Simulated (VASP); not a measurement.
**A VASP 6.6.1 single-point calculation on LiHF$_{2}$**

INCAR

```
LREAL = .FALSE.
IBRION = -1
ISMEAR = -1
SIGMA = 0.02
PREC = Accurate
NSW = 0
NBANDS = 17
MAGMOM = 2 -2 -2 2
BMIX = 0.0001
LWAVE = .FALSE.
ENCUT = 520
LCHARG = .FALSE.
ISPIN = 2
EDIFF = 1E-7
ISIF = 2
GGA = PE
AMIX = 0.2
NELM = 77
LASPH = .TRUE.
```

KPOINTS

```
KPOINTS created by Atomic Simulation Environment
0
Gamma
10 10 10
0 0 0
```

POSCAR

```
Li H  F
 1.0000000000000000
     1.4084060206100748    0.8131435951108500    4.1881345635032359
    -1.4084060206100748    0.8131435951108500    4.1881345635032359
     0.0000000000000000   -1.6262871902716998    4.1881345634935281
 Li  H   F
   1   1   2
Cartesian
  0.0000000000000000  0.0000000000000000  0.0000000000000000
 -0.0000000000000000 -0.0000000000249998  6.2822018452500012
  0.0000000000000000 -0.0000000000205760  5.1705322269010647
 -0.0000000000000001 -0.0000000000294237  7.3938714635989395
```

The recommended PBE PAW datasets give the neutral cell 18 valence electrons.

Command

```
mpirun -np 1 vasp_std
```

Task: How does this run end, and what does it give?

Result: It converged. Results: pressure 16.4 GPa; largest force 0.15 eV/Å; magnetic moment of the cell 0.00 μB.

OSZICAR

```
N       E                     dE             d eps       ncg     rms          rms(c)
DAV:   1     0.935839265216E+02    0.93584E+02   -0.99058E+03  7976   0.107E+03
DAV:   2    -0.206176784410E+01   -0.95646E+02   -0.93169E+02 10163   0.259E+02
DAV:   3    -0.548500094109E+01   -0.34232E+01   -0.34057E+01  9909   0.437E+01
DAV:   4    -0.556438525919E+01   -0.79384E-01   -0.79329E-01  9438   0.753E+00
DAV:   5    -0.556665559239E+01   -0.22703E-02   -0.22702E-02  9766   0.103E+00    0.291E+01
DAV:   6    -0.173937088896E+02   -0.11827E+02   -0.13956E+01 10799   0.218E+01    0.816E+00
DAV:   7    -0.179416472423E+02   -0.54794E+00   -0.13902E+00  9420   0.102E+01    0.200E+00
DAV:   8    -0.179392857102E+02    0.23615E-02   -0.15139E-01 10006   0.338E+00    0.133E+00
DAV:   9    -0.179439961731E+02   -0.47105E-02   -0.12581E-02  9844   0.101E+00    0.802E-01
DAV:  10    -0.179477987228E+02   -0.38025E-02   -0.66399E-03  8095   0.875E-01    0.118E-01
DAV:  11    -0.179480540881E+02   -0.25537E-03   -0.34131E-04 10301   0.182E-01    0.445E-02
DAV:  12    -0.179480462534E+02    0.78347E-05   -0.12745E-04  9065   0.118E-01    0.241E-02
DAV:  13    -0.179480717485E+02   -0.25495E-04   -0.33395E-05  9151   0.533E-02    0.120E-02
DAV:  14    -0.179480749940E+02   -0.32455E-05   -0.55086E-06  8377   0.197E-02    0.572E-03
DAV:  15    -0.179480764274E+02   -0.14334E-05   -0.12216E-06  8144   0.101E-02    0.176E-03
DAV:  16    -0.179480764815E+02   -0.54114E-07   -0.72827E-08  8289   0.300E-03
   1 F= -.17948076E+02 E0= -.17948076E+02  d E =-.156986E-13  mag=    -0.0000
```

On sound settings PBE gives a gap of 9.08 eV on its mesh and a pressure of 16.4 GPa for the intended cell.

The VASP run behind this (4 atoms in its input) took 3.4 min on one MPI rank of Intel Xeon Platinum 8488C. The host was shared with other jobs.
